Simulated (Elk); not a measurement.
## AgI in Elk: the effect of functional

AgI:

```xyz
2
Lattice="0.0000 3.0845 3.0845 3.0845 0.0000 3.0845 3.0845 3.0845 0.0000" Properties=species:S:1:pos:R:3 pbc="T T T"
I     3.0845    3.0845    3.0845
Ag    0.0000    0.0000    0.0000
```

Measurements of this composition are mostly on another form, of space group No. 229.

Alike in all runs:

```yaml
Program: Elk 11.2.3 (patched build)
Task: band structure
Potentials_or_basis: APW+lo
rgkmax: 8
k_mesh: 8 × 8 × 8
Occupations: fermi-dirac, width 0.05 eV
Spin: no spin polarisation
```

| functional | gap on the mesh (eV) |
| --- | --- |
| LDA | 0.51 |
| PBEsol | ? |
| TB-mBJ | 2.30 |

Task: What does the run with functional PBEsol give?

Result: gap on the mesh 0.61 eV.

Caveats: spin-orbit coupling is left out, which moves the levels of the heavy elements; some core charge leaks from the spheres; this is a model potential without an energy functional, so only levels have meaning (some runs).

Wall-clock times with 2 atoms in the input: LDA band structure, 15 s; PBEsol band structure, 15 s; TB-mBJ band structure, 2.2 min. They ran on 2 threads of Arm Neoverse V2. The times give a sense of scale, and aren't a controlled comparison. The hosts were shared with other jobs.
